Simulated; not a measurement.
# Cs3ZnH5: Coordination and 2H quadrupole coupling

Cell: a computed structure from the Materials Project (it need not be an observed phase).

Space group I4/mcm (No. 140); a = 8.2476, c = 12.2128 Å.

```csv
site,Wyckoff,site symmetry,x,y,z
Cs1,8h,m.2m,0.6789,0.1789,0.0000
Cs5,4a,422,0.0000,0.0000,0.2500
Zn,4b,-42m,0.5000,0.0000,0.2500
H9,16l,..m,0.6148,0.1148,0.3299
H17,4c,4/m..,0.0000,0.0000,0.5000
```

One atom of each set is listed; the run and its k-mesh use a cell of 18 atoms with edges of 8.44, 8.44, 8.44 Å.

Method: Kohn–Sham DFT, r2SCAN, plane waves and PAW, scalar-relativistic, 500 eV cutoff, Γ-centred 5×5×5 k-points, Fermi–Dirac smearing 0.02 eV.

Q(2H) = 2.858 mb.

(1) Order the H environments from the weakest to the strongest quadrupole coupling.
A. H17: 6 Cs at 3.03–3.05 Å
B. H9: 1 Zn at 1.66 Å; also 3 Cs at 3.18–3.23 Å

Results:

(1) A (≈0 MHz, η = –), B (0.048 MHz, η = 0.01).

At H9 V_zz points along its bond to Zn (within 1°).

Cost: the run behind this (18 atoms in its input) took 2 min on one thread of Arm Neoverse V1. Launch command: `dft run input.yaml --threads 1 --pin off --max-ram 2560MiB --backend cpu --events-out ev --progress --plain --runs-dir out`. The host was shared, so the time is rough. The program was a development build.
